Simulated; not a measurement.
Spin spirals in NaGdS2 (R-3m)

The geometry is a measured structure from COD, held fixed and not relaxed.

Functional, mesh and filling: PBE, 8×8×8 k mesh, Fermi–Dirac smearing of 0.03 eV. PAW means the program on its default frozen-core files. Site moments are integrated in spheres about the atoms.

Input of the first run:

```yaml
crystal:
  lattice:
    - [2.0069, 1.1586842552, 6.626]
    - [-2.0069, 1.1586842552, 6.626]
    - [0.0, -2.3173685105, 6.626]
  atoms:
    - { symbol: Na, position: [0.0, 0.0, 0.0] }
    - { symbol: Gd, position: [0.5, 0.5, 0.5], spin: 6.9, spin_axis: [1.0, 0.0, 0.0] }
    - { symbol: S, position: [0.24332, 0.24332, 0.24332] }
    - { symbol: S, position: [0.75668, 0.75668, 0.75668] }
magnetization:
  noncollinear: true
  spin_spiral: { q: [0.0, 0.0, 0.0] }
kpoints:
  mp_grid: { grid: [8, 8, 8] }
scf:
  occupations: { method: fermi_dirac, width: 0.03 }
hamiltonian:
  xc: pbe
  pseudopotentials: { kind: paw }
output:
  eigenvalues: false
```

Command: `dft run input.yaml --threads 2 --pin off --max-ram 6144MiB --backend cpu --events-out ev --progress --plain --runs-dir out`

The input for «spiral at 0.5 of the way from Γ to T» by PAW differs from it in these lines, output keys apart:

```diff
-  spin_spiral: { q: [0.0, 0.0, 0.0] }
+  spin_spiral: { q: [0.25, 0.25, 0.25] }
```

Flat spirals without spin–orbit coupling: moments start in the xy plane and turn about z by q·R from cell to cell, and their directions inside a cell are free. q runs from Γ to T = (0.500, 0.500, 0.500) in reciprocal cell vectors. Energies count from each method's run at q = 0. Each q is a vector of the k mesh, and the mesh is shifted by q/2 where needed, so that both spin components are sampled on the same points as at q = 0. In the program a GGA is taken by the program's default for non-collinear spins.

Q: Where along the line is the energy lowest?

A: The lowest point lies at 1.000 of the way, 0.2 meV/cell under q = 0, which this mesh may not resolve.
```tsv
fraction of Γ–T	|q| (1/Å)	ΔF PAW (meV/cell)	largest moment, PAW (μB)
0.000	0.000	0.0	6.89
0.250	0.119	0.0	6.89
0.500	0.237	-0.1	6.89
0.750	0.356	-0.2	6.89
1.000	0.474	-0.2	6.89
```

Q: A further pair of PAW runs: cone of 15 degrees at 0.25 of the way from Γ to T (directions held, energy taken at the target), against the same at q = 0. What is the energy difference?

A: 0.0 meV/cell, with a largest moment of 6.89 μB.

Without U a semilocal functional puts the f levels too near the Fermi level, which can change moments and the order of magnetic states; site and cell moments are spin moments. Spin–orbit coupling is left out although heavy atoms are present. With open f shells a run can end in a state that isn't the lowest. 

Timing: 7 timed runs behind this (inputs of 4 atoms) needed 93 s to 13 min of wall time each (median 1.7 min), on 2 threads of Arm Neoverse V1. The hosts were shared, so the times are rough. The program was a development build.
